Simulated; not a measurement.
Calculated electric field gradients for Sn₇Ir₃

The cell is a COD entry, ions relaxed with PBE at fixed cell.

```
Sn Ir
1.0
    -4.67645    4.67645    4.67645
     4.67645   -4.67645    4.67645
     4.67645    4.67645   -4.67645
Sn Ir
14 6
Direct
  0.50000 0.75000 0.25000
  0.75000 0.50000 0.25000
  0.50000 0.25000 0.75000
  0.25000 0.50000 0.75000
  0.25000 0.75000 0.50000
  0.75000 0.25000 0.50000
  0.33025 0.33025 0.33025
  0.33025 0.00000 0.00000
  0.00000 0.00000 0.66975
  0.00000 0.33025 0.00000
  0.66975 0.00000 0.00000
  0.66975 0.66975 0.66975
  0.00000 0.66975 0.00000
  0.00000 0.00000 0.33025
  0.00000 0.34260 0.34260
  0.34260 0.00000 0.34260
  0.00000 0.65740 0.65740
  0.65740 0.00000 0.65740
  0.34260 0.34260 0.00000
  0.65740 0.65740 0.00000
```

Atoms are numbered from 1 in the order listed; like atoms form one site, named after its first atom.

All values are calculated (DFT, PBE, plane waves and PAW, scalar-relativistic, 420 eV cutoff, Γ-centred 4×4×4 k-points, Fermi–Dirac smearing 0.05 eV), not measured.

C_Q = eQV_zz/h, which is 24.18 MHz for Q = 1 b and V_zz = 10²¹ V/m²; η = (V_xx − V_yy)/V_zz. Directions are in the Cartesian axes of the cell vectors above, for the atom listed; none is given where the gradient is under 0.02 or η is above 0.95.

```tsv
site	first atom	first shell	V_zz (10²¹ V/m²)	η	direction of V_zz (x, y, z)
Sn1	1	4 Ir at 2.76 Å; also 4 Sn at 3.31 Å	-10.66	0.00	1.00 0.00 0.00
Sn7	7	3 Ir at 2.74 Å, 4 Sn at 2.75–3.09 Å	1.44	0.00	0.58 0.58 0.58
Ir	15	8 Sn at 2.74–2.76 Å, 1 Ir at 2.94 Å	-1.07	0.00	1.00 0.00 0.00
```

An axis of threefold or higher order runs through Sn1, Sn7 and Ir, so V_zz lies along it and η is zero.

At this cell the PBE pressure is 7 GPa, so with PBE the cell would grow if it were relaxed. The run finds no gap above 0.1 eV (a metal, or nearly one), so the gradients can move by 10 % or more with the k-mesh. Spin–orbit coupling is left out, which by the program's warning shifts gradients at and beside heavy atoms such as Ir by some per cent, and by up to a factor of two.

Time and hardware: the run behind this (20 atoms in its input) took 2.4 min of wall time on one thread of Arm Neoverse V1. Launch command: `dft run input.yaml --threads 1 --pin off --max-ram 3072MiB --backend cpu --events-out ev --progress --plain --runs-dir out`. The host was shared with other jobs. The program was a development build.
